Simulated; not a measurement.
Input of a run:

input.yaml

```yaml
crystal:
  lattice:
    - [5.1376696421, -1.848878578, 0.0]
    - [5.1376696421, 1.848878578, 0.0]
    - [-4.2456934306, 0.0, 7.1993285779]
  atoms:
    - { symbol: Ta, position: [0.15114312, 0.15114312, 0.18899002] }
    - { symbol: Ta, position: [0.84885688, 0.84885688, 0.81100998] }
    - { symbol: Sb, position: [0.59538278, 0.59538278, 0.88968859] }
    - { symbol: Sb, position: [0.40461722, 0.40461722, 0.11031141] }
    - { symbol: Sb, position: [0.85171577, 0.85171577, 0.46470004] }
    - { symbol: Sb, position: [0.14828423, 0.14828423, 0.53529996] }
hamiltonian:
  xc: pbesol
  pseudopotentials: { kind: paw }
kpoints:
  mp_grid: { grid: [8, 8, 4] }
scf:
  occupations: { method: fermi_dirac, width: 0.05 }
output:
  forces: true
  stress: true
  eigenvalues: true
relax:
  f_tol: 0.01
  max_steps: 40
  cell: { stress_tol: 0.05 }
```

Potentials or basis: built-in PAW.

Run with:

```bash
$ dft run input.yaml --threads 2 --pin off --max-ram 5632MiB --backend cpu --events-out ev --progress --plain --runs-dir out
```

Problem. What does it give for the relaxed volume?

Solution. 22.11 Å³/atom.

Problem. Predict the band gap on the k mesh.

Solution. None (metal or under the smearing width).

Problem. Estimate the space group after relaxing (to 0.05 Å).

Solution. C2/m (No. 12).

Final structure:
```xyz
6
Lattice="5.1125 -1.8175 0.0102 5.1125 1.8175 0.0102 -4.2107 0.0000 7.1313" Properties=species:S:1:pos:R:3 pbc="T T T"
Ta    0.7468    0.0000    1.3451
Ta    5.2675    0.0000    5.8064
Sb    2.3508    0.0000    6.3330
Sb    3.6636    0.0000    0.8186
Sb    6.7519    0.0000    3.3365
Sb   -0.7375    0.0000    3.8150
```

Caveat: the PAW data sets come from PBE, with cores solved anew for the run's functional, which leaves a small shift of forces and pressure. Spin-orbit coupling is left out, which matters for the levels of Sb, Ta.

The PBEsol cell relaxation behind this (6 atoms in its input) took 99 s of wall time on 2 threads of AMD EPYC 7R43 (Zen 3), with a peak memory of 0.79 GiB. The host was shared, and the program was a development build.
